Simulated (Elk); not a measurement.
# Bands of VN

```
CELL_PARAMETERS angstrom
0.00000 2.06400 2.06400
2.06400 0.00000 2.06400
2.06400 2.06400 0.00000
ATOMIC_POSITIONS crystal
V 0.00000 0.00000 0.00000
N 0.50000 0.50000 0.50000
```

Atom numbers follow the list: V1, N2.

The cell comes from COD entry 9008765, which wasn't checked; take it as a given geometry.

All numbers below come from Elk 11.2.3 with local patches, DFT, PBE, all-electron APW+lo, Dirac cores, scalar-relativistic bands with second-variational spin-orbit coupling.

The runs use a Γ-centred 12×12×12 k mesh, Fermi–Dirac smearing of 0.0272 eV, R·Kmax = 8 on the mean sphere radius, lmax = 10, spin-polarised from start moments V1 up (the moments died away, and the run ended non-magnetic); no run of a second program bears this one out, and levels, gaps and moments can depend on Elk's basis and start; second-variational spin–orbit splittings of p shells run somewhat low.

Points in fractions of the reciprocal vectors of this cell: Γ (0, 0, 0), X (0.5, 0, 0.5), U (0.625, 0.25, 0.625), K (0.375, 0.375, 0.75), L (0.5, 0.5, 0.5), W (0.5, 0.25, 0.75). The path joins them by straight lines in the order Γ–X–U–K–Γ–L–W–X; legs that retrace an earlier one aren't tabulated. Energies are in eV from the Fermi level.

Question: Metal or insulator at this level of theory?

Answer: No gap opens: metallic or semimetallic.

Question: Tabulate bands 15 to 21, counted from the lowest band of the run, along the path.

Answer: 
```
k (1/Å)  point  band 15  band 16  band 17  band 18  band 19  band 20  band 21
   0.00      Γ    -2.22    -2.22    -1.54    -1.54    -1.54    -1.54    -1.50
   0.30           -2.95    -2.95    -1.79    -1.79    -0.58    -0.58    -0.55
   0.61           -3.55    -3.55    -2.42    -2.42    -0.14    -0.14     0.55
   0.91           -3.76    -3.76    -3.11    -3.11     0.16     0.16     1.18
   1.22           -3.71    -3.71    -3.62    -3.62     0.41     0.41     1.26
   1.52      X    -3.69    -3.69    -3.64    -3.64     0.51     0.51     1.19
   1.70           -3.91    -3.91    -2.88    -2.88     0.87     0.87     1.16
   1.88           -4.46    -4.46    -2.05    -2.05     1.04     1.04     1.26
   2.06      U    -5.03    -5.03    -1.17    -1.17     0.84     0.84     1.29
   2.29           -5.38    -5.38    -0.60    -0.60     0.64     0.64     1.26
   2.53           -5.65    -5.65     0.07     0.07     0.17     0.17     1.24
   2.76           -5.38    -5.38    -0.60    -0.60     0.64     0.64     1.26
   2.99      K    -5.03    -5.03    -1.17    -1.17     0.84     0.84     1.29
   3.32           -5.70    -5.70     0.28     0.28     0.32     0.32     1.21
   3.64           -5.46    -5.46    -0.32    -0.32     0.69     0.69     0.83
   3.96           -4.43    -4.43    -0.93    -0.93     0.00     0.01     0.14
   4.28           -3.19    -3.19    -1.37    -1.37    -0.86    -0.86    -0.74
   4.61      Γ    -2.22    -2.22    -1.54    -1.54    -1.54    -1.54    -1.50
   4.87           -3.16    -3.16    -1.27    -1.27    -1.27    -1.27    -0.89
   5.13           -4.35    -4.35    -0.80    -0.80    -0.80    -0.80    -0.30
   5.40           -5.29    -5.29    -0.19    -0.19    -0.19    -0.19     0.33
   5.66           -5.87    -5.87     0.36     0.36     0.36     0.36     1.05
   5.92      L    -6.07    -6.07     0.59     0.59     0.59     0.59     1.45
   6.19           -5.96    -5.96     0.40     0.40     0.57     0.57     1.35
   6.46           -5.73    -5.73     0.12     0.12     0.40     0.40     1.24
   6.73           -5.65    -5.65     0.07     0.07     0.17     0.17     1.24
   7.00      W    -5.96    -5.96     0.12     0.12     0.14     0.14     1.21
   7.25           -5.49    -5.49    -1.03    -1.03     0.85     0.85     1.21
   7.51           -4.38    -4.38    -2.40    -2.40     1.10     1.10     1.14
   7.76      X    -3.69    -3.69    -3.64    -3.64     0.51     0.51     1.19
```

Time and hardware: a run of the Elk calculation behind this (2 atoms in its input) took 12 min of wall time on one thread of Arm Neoverse V2. Command: `OMP_NUM_THREADS=1 elk`. The host was shared with other jobs.
